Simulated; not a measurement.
## Solid GeCl4: from lattice energy to sublimation

Method: DFT PBE+D3(BJ), scalar-relativistic, plane waves, PAW.

Plane waves to 420 eV, a k mesh through Γ of 2×4×2 on the computed 20-atom cell and Gaussian smearing (0.02 eV); no spin polarisation.

Relaxed primitive cell: a = 9.69 Å, b = 6.47 Å, c = 9.77 Å, α = 90.00°, β = 102.49°, γ = 90.00°.

The relaxed cell holds 4 GeCl4 at 149.7 Å³ each. Per molecule the crystal lies 0.5070 eV below the molecule frozen in its crystal shape, and that shape lies 0.0003 eV above the relaxed free molecule.

Q: Put the lattice energy together, estimate the enthalpy of sublimation and the cohesive energy density, and say what binds the crystal.

A: E_latt = −0.5070 + 0.0003 = -0.5067 eV = -48.9 kJ/mol: the molecule pays 0.1 % of its binding as strain. For rigid molecules with classical lattice modes the gas has 3 RT of translation and rotation plus RT of pV, the crystal 6 RT in its lattice modes, so ΔH_sub ≈ −E_latt − 2RT = 48.9 − 5.0 = 43.9 kJ/mol at 298 K (a solid that melts lower is measured colder, with a smaller RT term). The cohesive energy density is −E_latt per molar volume, 48.9 kJ/mol / 90.1 cm³/mol = 542 MPa, and its root, 23 MPa^½, is the solid's counterpart of a solubility parameter (the liquid's is smaller). The D3 term adds -0.566 eV between molecules, 112 % of the binding at this geometry: the functional alone binds little or not at all here. The share depends on the functional that the correction is paired with. The Kohn–Sham gap is 4.43 eV in the free molecule, 4.44 eV in the molecule frozen in its crystal shape and 3.89 eV on the crystal's mesh. From the frozen molecule to the crystal it shows a narrowing, by band width and the neighbours' field; the polarisation that lowers true ionisation gaps in solids isn't in these levels.

Quantum lattice modes, thermal expansion and changes of the internal vibrations are left out, each worth up to a few kJ/mol.

Cost: 3 runs of about 4 core-minutes in all, on Intel Xeon 6975P-C (Granite Rapids) (shared hosts).